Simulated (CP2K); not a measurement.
The system is PbO (Litharge).

```
Pb O
1.0
     3.99000    0.00000    0.00000
     0.00000    3.99000    0.00000
     0.00000    0.00000    5.01000
Pb O
2 2
Direct
  0.50000 0.00000 0.76000
  0.00000 0.50000 0.24000
  0.50000 0.50000 0.00000
  0.00000 0.00000 0.00000
```

Program: CP2K 2026.2. Alike in all runs: task band structure; no spin polarisation; cell as given; k mesh 7 × 7 × 6.

Problem. Order these runs on this cell by their band gap on the k mesh, lowest first.
A. level r2SCAN; potentials or basis POTENTIAL_UZH Pb GTH-SCAN-q4, O GTH-SCAN-q6; TZVP-MOLOPT-SCAN-GTH basis; smearing fermi-dirac 0.0259 eV; EPS_DEFAULT 1.0E-9; bands added on the path 4; CUTOFF of the grids 850 Ry
B. level PBEsol; potentials or basis POTENTIAL_UZH Pb GTH-PBE-q4, O GTH-PBE-q6; TZVP-MOLOPT-PBE-GTH basis; smearing fermi-dirac 0.05 eV; EPS_DEFAULT 1.0E-10; bands added on the path 2; CUTOFF of the grids 600 Ry
C. level LDA; potentials or basis GTH_POTENTIALS Pb GTH-PADE-q4, O GTH-PADE-q6; TZVP-MOLOPT-PBE-GTH basis; smearing fermi-dirac 0.01 eV; EPS_DEFAULT 1.0E-9; bands added on the path 2; CUTOFF of the grids 600 Ry

Solution. B (1.11 eV), C (1.32 eV), A (1.49 eV).

Caveats: spin-orbit coupling is left out, which as a rule narrows the gap of such compounds by several tenths of an eV; the mesh misses the band edges, which the band path finds closer together; the basis of atomic orbitals isn't converged, which shifts pressures, moduli and gaps.

Runs at the PBE level aren't shown here.

Wall times with 4 atoms in the input: LDA band structure, 15 s; PBEsol band structure, 22 s; r2SCAN band structure, 33 s. They ran on 3 MPI ranks of Intel Xeon Platinum 8488C (Sapphire Rapids). Launch command: `OMP_NUM_THREADS=1 mpirun -n 3 cp2k.psmp -i pbo_bands.inp -o pbo_bands.out`. The times give a sense of scale, and aren't a controlled comparison. The hosts were shared with other jobs, which can slow a run.
